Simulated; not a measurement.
TiAg:

```
Ag Ti
1.0
     2.90381    0.00000    0.00000
     0.00000    2.90381    0.00000
     0.00000    0.00000    8.13270
Ag Ti
2 2
Direct
  0.50000 0.00000 0.62675
  0.00000 0.50000 0.37325
  0.50000 0.00000 0.11651
  0.00000 0.50000 0.88349
```

The cell comes from a database or a generator and needn't be the stable form of this composition.

| Item | Value |
| --- | --- |
| Program | unnamed code |
| Task | single point |
| Functional | PBE |
| Potentials or basis | built-in PAW |
| Cutoff | 420 eV (not typed: the program's choice for these potentials) |
| k mesh | 9 × 9 × 4 |
| Occupations | fermi-dirac, width 0.05 eV |
| Spin | no spin polarisation |

On this cell: pressure 2.0 GPa; largest force 0.176 eV/Å; band gap on the k mesh none (metal or under the smearing width).

The same run follows on a disturbed copy (atoms moved at random, drawn with an rms of 0.05 Å):

```
Ag Ti
1.0
     2.90381    0.00000    0.00000
     0.00000    2.90381    0.00000
     0.00000    0.00000    8.13270
Ag Ti
2 2
Direct
  0.51218 0.99715 0.62982
  0.01347 0.49569 0.36943
  0.50138 0.02125 0.11611
  0.00388 0.50828 0.88461
```

**Question.** What changes?

**Answer.** The energy (extrapolated to zero smearing) moves by +1.8 meV/atom; pressure 2.2 GPa; largest force 0.319 eV/Å; band gap on the k mesh none (metal or under the smearing width).

Forces in eV/Å, atoms in the order of the input:
```
Ag  -0.034  0.048 -0.084
Ag  -0.061  0.123  0.130
Ti   0.083 -0.256 -0.172
Ti   0.012  0.085  0.126
```

Stress tensor (GPa, compression positive):
```
 1.99 -0.02  0.04
-0.02  1.97 -0.27
 0.04 -0.27  2.73
```

Run times: of two timed runs behind this (PBE single point; inputs of 4 atoms), the shorter needed 2.8 s of wall time and the longer 22 s, on 2 threads of Arm Neoverse V1. Launch command: `dft run input.yaml --threads 2 --pin off --max-ram 5120MiB --backend cpu --events-out ev --progress --plain --runs-dir out`. The hosts were shared, and the program was a development build.
